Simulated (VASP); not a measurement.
# CoH (Fm-3m) in VASP: a series of runs

Runs on CoH. Level: PBE. Tasks: single point, relaxation of cell and atoms.

Program: VASP 6.6.1. These are calculated values, not measurements. Logs are shortened: lines on timing, memory, paths and dates and some standing lists are left out, and cuts for length are marked.

**1. The structure**

The structure is cubic, space group Fm-3m (No. 225). The conventional cell has a = 3.705 Å, b = 3.705 Å, c = 3.705 Å, α = 90.00°, β = 90.00°, γ = 90.00°. Around Co (site symmetry m-3m) lie 6 H at 1.85 Å. Around H (site symmetry m-3m) lie 6 Co at 1.85 Å.

The cell comes from a database or a generator and needn't be the stable form of this composition.

**2. Single point, PBE, collinear spin, typed start**

Input file INCAR:

```
PREC = Accurate
ENCUT = 520
EDIFF = 1E-6
ISMEAR = 0
SIGMA = 0.1
LREAL = False
LASPH = True
NELM = 150
ALGO = Fast
ISIF = 2
LWAVE = False
LCHARG = False
ISPIN = 2
MAGMOM = 1.3 0
LORBIT = 11
LMAXMIX = 4
GGA = PE
NBANDS = 16
```

Input file KPOINTS:

```
regular mesh
0
Gamma
  8 8 8
```

Input file POSCAR:

```
CoH
1.0
    0.0000000000      1.8523064848      1.8523064848
    1.8523064848      0.0000000000      1.8523064848
    1.8523064848      1.8523064848      0.0000000000
Co H
1 1
Direct
    0.0000000000      0.0000000000      0.0000000000
    0.5000000000      0.5000000000      0.5000000000
```

Potentials or basis: VASP PAW PBE potentials, release 64 (Co, H).

Run with:

```
> cat potpaw_PBE.64/Co/POTCAR potpaw_PBE.64/H/POTCAR > POTCAR
> mpirun -np 1 vasp_std > vasp.out
```

OUTCAR:

```text
PREC = Accurate
   ENCUT = 520
   EDIFF = 1E-6
   ISMEAR = 0
   LREAL = False
   LASPH = True
   NELM = 150
   ISIF = 2
   ISPIN = 2
   LORBIT = 11
   GGA = PE

 ion  position               nearest neighbor table
   1  0.000  0.000  0.000-   2 1.85   2 1.85   2 1.85   2 1.85   2 1.85   2 1.85
   2  0.500  0.500  0.500-   1 1.85   1 1.85   1 1.85   1 1.85   1 1.85   1 1.85

  LATTYP: Found a face centered cubic cell.
 ALAT       =     3.7046129696

  Lattice vectors:

 A1 = (   0.0000000000,   1.8523064848,   1.8523064848)
 A2 = (   1.8523064848,   0.0000000000,   1.8523064848)
 A3 = (   1.8523064848,   1.8523064848,   0.0000000000)

Analysis of symmetry for initial positions (statically):
=====================================================================
 Subroutine PRICEL returns:
 Original cell was already a primitive cell.

 Routine SETGRP: Setting up the symmetry group for a
 face centered cubic supercell.

 Subroutine GETGRP returns: Found 48 space group operations
 (whereof 48 operations were pure point group operations)
 out of a pool of 48 trial point group operations.

The static configuration has the point symmetry O_h .

Analysis of symmetry for dynamics (positions and initial velocities):
=====================================================================
 Subroutine PRICEL returns:
 Original cell was already a primitive cell.

 Routine SETGRP: Setting up the symmetry group for a
 face centered cubic supercell.

 Subroutine GETGRP returns: Found 48 space group operations
 (whereof 48 operations were pure point group operations)
 out of a pool of 48 trial point group operations.

The dynamic configuration has the point symmetry O_h .

Analysis of structural, dynamic, and magnetic symmetry:
=====================================================================
 Subroutine PRICEL returns:
 Original cell was already a primitive cell.

 Routine SETGRP: Setting up the symmetry group for a
 face centered cubic supercell.

 Subroutine GETGRP returns: Found 48 space group operations
 (whereof 48 operations were pure point group operations)
 out of a pool of 48 trial point group operations.

The overall configuration has the point symmetry O_h .

 Subroutine INISYM returns: Found 48 space group operations
 (whereof 48 operations are pure point group operations),
 and found     1 'primitive' translations

----------------------------------------------------------------------------------------

                                     Primitive cell

  volume of cell :      12.7107

  direct lattice vectors                    reciprocal lattice vectors
     0.000000000  1.852306485  1.852306485    -0.269933731  0.269933731  0.269933731
     1.852306485  0.000000000  1.852306485     0.269933731 -0.269933731  0.269933731
     1.852306485  1.852306485  0.000000000     0.269933731  0.269933731 -0.269933731

  length of vectors
     2.619556952  2.619556952  2.619556952     0.467538936  0.467538936  0.467538936

  position of ions in fractional coordinates (direct lattice)
     0.000000000  0.000000000  0.000000000
     0.500000000  0.500000000  0.500000000

  ion indices of the primitive-cell ions
   primitive index   ion index
                 1           1
                 2           2

----------------------------------------------------------------------------------------

 KPOINTS: regular mesh

Automatic generation of k-mesh.
 Grid dimensions read from file:
 generate k-points for:    8    8    8

 Generating k-lattice:

  Cartesian coordinates                     Fractional coordinates (reciprocal lattice)
    -0.033741716  0.033741716  0.033741716     0.125000000  0.000000000  0.000000000
     0.033741716 -0.033741716  0.033741716     0.000000000  0.125000000  0.000000000
     0.033741716  0.033741716 -0.033741716     0.000000000  0.000000000  0.125000000

  Length of vectors
     0.058442367  0.058442367  0.058442367

  Shift w.r.t. Gamma in fractional coordinates (k-lattice)
     0.000000000  0.000000000  0.000000000

 Subroutine IBZKPT returns following result:
 ===========================================

 Found     29 irreducible k-points:

 Following reciprocal coordinates:
            Coordinates               Weight
  0.000000  0.000000  0.000000      1.000000
  0.125000  0.000000  0.000000      8.000000
  0.250000  0.000000  0.000000      8.000000
  0.375000  0.000000  0.000000      8.000000
  0.500000  0.000000  0.000000      4.000000
  0.125000  0.125000  0.000000      6.000000
[... 16 lines left out ...]
  0.500000  0.250000  0.125000     48.000000
 -0.375000  0.250000  0.125000     24.000000
 [... further k-points ...]
   k-points           NKPTS =     29   k-points in BZ     NKDIM =     29   number of bands    NBANDS=     16
   number of dos      NEDOS =    301   number of ions     NIONS =      2
   total plane-waves  NPLWV =   8000
   dimension x,y,z NGX =    20 NGY =   20 NGZ =   20
   dimension x,y,z NGXF=    40 NGYF=   40 NGZF=   40
   ions per type =               1   1
   NGX,Y,Z   is equivalent  to a cutoff of  12.69, 12.69, 12.69 a.u.
   NGXF,Y,Z  is equivalent  to a cutoff of  25.39, 25.39, 25.39 a.u.
 SYSTEM =  unknown system
   PREC   = accura    normal or accurate (medium, high low for compatibility)
   ISTART =      0    job   : 0-new  1-cont  2-samecut
   ICHARG =      2    charge: 1-file 2-atom 10-const
   ISPIN  =      2    spin polarized calculation?
   LNONCOLLINEAR =      F non collinear calculations
   LSORBIT =      F    spin-orbit coupling
   LASPH  =      T    aspherical Exc in radial PAW
   ENCUT  =  520.0 eV  38.22 Ry    6.18 a.u.   4.87  4.87  4.87*2*pi/ulx,y,z
   NELM   =    150;   NELMIN=  2; NELMDL= -5     # of ELM steps
   EDIFF  = 0.1E-05   stopping-criterion for ELM
   LREAL  =      F    real-space projection
   EDIFFG = 0.1E-04   stopping-criterion for IOM
   NSW    =      0    number of steps for IOM
   IBRION =     -1    ionic relax: 0-MD 1-quasi-New 2-CG
   NFREE  =      0    steps in history (QN), initial steepest desc. (CG)
   ISIF   =      2    stress and relaxation
   ISYM   =      2    0-nonsym 1-usesym 2-fastsym
   POTIM  = 0.5000    time-step for ionic-motion
   TEBEG  =    0.0;   TEEND  =   0.0 temperature during run
   PSTRESS=    0.0 pullay stress
   NELECT =      10.0000    total number of electrons
   NUPDOWN=      -1.0000    fix difference up-down
   EMIN   =  10.00;   EMAX   =-10.00  energy-range for DOS
   EFERMI =   0.00;   METHOD = LEGACY
   ISMEAR =     0;   SIGMA  =   0.10  broadening in eV -4-tet -1-fermi 0-gaus
   EFERMI_NEDOS =   21; number of points for ismear=-14 and -15
   IALGO  =     68    algorithm
   IMIX   =      4    mixing-type and parameters
     AMIX     =   0.40;   BMIX     =  1.00
     AMIX_MAG =   1.60;   BMIX_MAG =  1.00
  volume/ion in A,a.u.               =       6.36        42.89
  Fermi-wavevector in a.u.,A,eV,Ry     =   1.511305  2.855951 31.076270  2.284041
  Thomas-Fermi vector in A             =   2.621379
   LORBIT       =     11    0 simple, 1 ext, 2 COOP (PROOUT), +10 PAW based schemes
   GGA     = PE    functional components
   LHFCALC =     F    Hartree Fock is set to
   AEXX    =    0.0000 exact exchange contribution
   IVDW    =     0    specifies the selected vdW correction
   LEPSILON=     F    determine dielectric tensor
   LRPA    =     F    only Hartree local field effects (RPA)
 spin polarized calculation
 RMM-DIIS sequential band-by-band and
 Gauss-broadening in eV      SIGMA  =   0.10
  energy-cutoff  :      520.00
  volume of cell :       12.71
 maximum number of plane-waves:       360
   NGX =  9   NGY =  9   NGZ =  9

 number of electron      10.0000000 magnetization       1.3000000

 number of electron       9.9999997 magnetization       1.1995431

 Free energy of the ion-electron system (eV)
  ---------------------------------------------------
  ext. energy  EPLUGINS =         0.00000000
  ---------------------------------------------------
  free energy    TOTEN  =       -10.37716544 eV

  energy without entropy =      -10.37109329  energy(sigma->0) =      -10.37412936

 E-fermi :  10.1479     XC(G=0): -13.3097

 val. band max:       10.1258745345   @ k =   0.3750   0.1250   0.0000
 cond. band min:      10.2032789960   @ k =   0.5000   0.2500   0.1250
 fundamental gap:      0.0774044615
 Fermi energy:        10.1478965231

 spin component 1

 k-point     1 :       0.0000    0.0000    0.0000
  band No.  band energies     occupation
      1      -2.2917      1.00000
      2       7.4224      1.00000
      3       7.4224      1.00000
      4       7.4224      1.00000
      5       8.5166      1.00000
      6       8.5166      1.00000
[... 8 lines left out ...]
     15      44.4776      0.00000
     16      44.4776      0.00000

 k-point     2 :       0.1250    0.0000    0.0000
  band No.  band energies     occupation
      1      -1.7810      1.00000
      2       7.2557      1.00000
      3       7.5318      1.00000
      4       7.5318      1.00000
      5       8.4567      1.00000
      6       8.4567      1.00000
[... 8 lines left out ...]
     15      41.5106      0.00000
     16      41.5106      0.00000

 k-point     3 :       0.2500    0.0000    0.0000
  band No.  band energies     occupation
      1      -0.3259      1.00000
      2       6.7827      1.00000
      3       7.5834      1.00000
      4       7.5834      1.00000
      5       8.5583      1.00000
      6       8.5583      1.00000
[... 8 lines left out ...]
     15      42.0406      0.00000
     16      43.6865      0.00000
[... 362 lines left out ...]
 k-point    23 :       0.5000    0.2500    0.1250
  band No.  band energies     occupation
      1       2.2575      1.00000
      2       6.1504      1.00000
      3       6.9321      1.00000
      4       7.9901      1.00000
      5       8.8053      1.00000
      6       9.8362      0.99999
[... 8 lines left out ...]
     15      47.5191      0.00000
     16      49.2902      0.00000

 k-point    24 :      -0.3750    0.2500    0.1250
  band No.  band energies     occupation
      1       3.1557      1.00000
      2       5.6507      1.00000
      3       7.0733      1.00000
      4       7.8837      1.00000
      5       9.0735      1.00000
      6      10.4130      0.00009
[... 8 lines left out ...]
     15      46.6103      0.00000
     16      50.7386      0.00000

 [... further k-points ...]

 spin component 2

 k-point     1 :       0.0000    0.0000    0.0000
  band No.  band energies     occupation
      1      -2.3208      1.00000
      2       8.7620      1.00000
      3       8.7620      1.00000
      4       8.7620      1.00000
      5       9.6073      1.00000
      6       9.6073      1.00000
[... 8 lines left out ...]
     15      44.9273      0.00000
     16      44.9273      0.00000

 k-point     2 :       0.1250    0.0000    0.0000
  band No.  band energies     occupation
      1      -1.8102      1.00000
      2       8.5477      1.00000
      3       8.8692      1.00000
      4       8.8692      1.00000
      5       9.5493      1.00000
      6       9.5493      1.00000
[... 8 lines left out ...]
     15      41.8783      0.00000
     16      41.8783      0.00000

 k-point     3 :       0.2500    0.0000    0.0000
  band No.  band energies     occupation
      1      -0.3525      1.00000
      2       7.9129      1.00000
      3       8.7905      1.00000
      4       8.7905      1.00000
      5       9.7895      1.00000
      6       9.7895      1.00000
[... 8 lines left out ...]
     15      42.3115      0.00000
     16      43.9332      0.00000
[... 362 lines left out ...]
 k-point    23 :       0.5000    0.2500    0.1250
  band No.  band energies     occupation
      1       2.3166      1.00000
      2       7.0555      1.00000
      3       7.9678      1.00000
      4       9.0617      1.00000
      5      10.2033      0.21675
      6      11.0719      0.00000
[... 8 lines left out ...]
     15      47.8506      0.00000
     16      49.6564      0.00000

 k-point    24 :      -0.3750    0.2500    0.1250
  band No.  band energies     occupation
      1       3.2815      1.00000
      2       6.4231      1.00000
      3       8.1175      1.00000
      4       8.9528      1.00000
      5      10.5128      0.00000
      6      11.4808      0.00000
[... 8 lines left out ...]
     15      46.8970      0.00000
     16      50.9334      0.00000

 [... further k-points ...]

------------------------ aborting loop because EDIFF is reached ----------------------------------------

  FORCE on cell =-STRESS in cart. coord.  units (eV):
  Direction    XX          YY          ZZ          XY          YZ          ZX
  --------------------------------------------------------------------------------------
  -------------------------------------------------------------------------------------
  Total       -0.0386515     -0.0386515     -0.0386515      0.0000000      0.0000000     -0.0000000
  in kB       -4.8720179     -4.8720179     -4.8720179      0.0000000      0.0000000     -0.0000000
  external PRESSURE =      -4.8720179 kB  Pullay stress =       0.0000000 kB

 VOLUME and BASIS-vectors are now :
 -----------------------------------------------------------------------------
  energy-cutoff  :      520.00
  volume of cell :       12.71
      direct lattice vectors                 reciprocal lattice vectors
     0.000000000  1.852306485  1.852306485    -0.269933731  0.269933731  0.269933731
     1.852306485  0.000000000  1.852306485     0.269933731 -0.269933731  0.269933731
     1.852306485  1.852306485  0.000000000     0.269933731  0.269933731 -0.269933731

 POSITION                                       TOTAL-FORCE (eV/Angst)
 -----------------------------------------------------------------------------------
      0.00000      0.00000      0.00000         0.000000      0.000000     -0.000000
      1.85231      1.85231      1.85231         0.000000     -0.000000      0.000000
 -----------------------------------------------------------------------------------
    total drift:                                0.000000     -0.000000     -0.000000

  FREE ENERGIE OF THE ION-ELECTRON SYSTEM (eV)
  ---------------------------------------------------
  free  energy   TOTEN  =       -10.3771654408 eV

  energy  without entropy=      -10.3710932858  energy(sigma->0) =      -10.37412936

 total charge

# of ion       s       p       d       tot
------------------------------------------
    1        0.395   0.525   7.424   8.344
    2        0.505   0.040   0.000   0.545
--------------------------------------------------
tot          0.900   0.564   7.424   8.889

 magnetization (x)

# of ion       s       p       d       tot
------------------------------------------
    1       -0.008  -0.021   1.264   1.236
    2       -0.006  -0.003   0.000  -0.010
--------------------------------------------------
tot         -0.014  -0.024   1.264   1.226
```

Wall time 7.8 s (1 thread of Intel Xeon 6975P-C (Granite Rapids), shared host); peak memory 0.13 GiB.

What came out:

```yaml
Free_energy: -10.3772 eV
Pressure: -0.5 GPa
Band_gap_on_the_k_mesh: none (metal or under the smearing width)
Net_moment: 1.20 μB per cell
Site_moments: Co +1.24; H -0.01 μB
Valence_electrons_inside_the_program's_atomic_spheres: Co 8.34; H 0.55
```

Levels at points of the mesh, in eV from the Fermi level:
Spin up:
| k point | band 3 | band 4 | band 5 | band 6 | band 7 | band 8 | band 9 | band 10 |
| --- | --- | --- | --- | --- | --- | --- | --- | --- |
| (0.00, 0.00, 0.00) | -2.73 | -2.73 | -1.63 | -1.63 | 14.53 | 20.47 | 20.91 | 20.91 |
| (0.50, 0.00, 0.00) | -2.86 | -2.86 | -0.99 | -0.99 | 3.77 | 12.38 | 20.68 | 20.68 |
| (0.50, 0.50, 0.00) | -0.94 | -0.84 | -0.84 | 0.38 | 3.66 | 10.86 | 10.86 | 14.52 |
Spin down:
| k point | band 1 | band 2 | band 3 | band 4 | band 5 | band 6 | band 7 | band 8 |
| --- | --- | --- | --- | --- | --- | --- | --- | --- |
| (0.00, 0.00, 0.00) | -12.47 | -1.39 | -1.39 | -1.39 | -0.54 | -0.54 | 14.51 | 20.21 |
| (0.50, 0.00, 0.00) | -6.60 | -4.75 | -1.78 | -1.78 | 0.40 | 0.40 | 4.70 | 12.29 |
| (0.50, 0.50, 0.00) | -7.91 | -3.33 | 0.20 | 0.35 | 0.72 | 0.72 | 4.49 | 10.92 |

Caveat: the k mesh is coarse (spacing up to 0.37 Å⁻¹), so the values aren't converged.

(Part 1 of 2 ends here.)
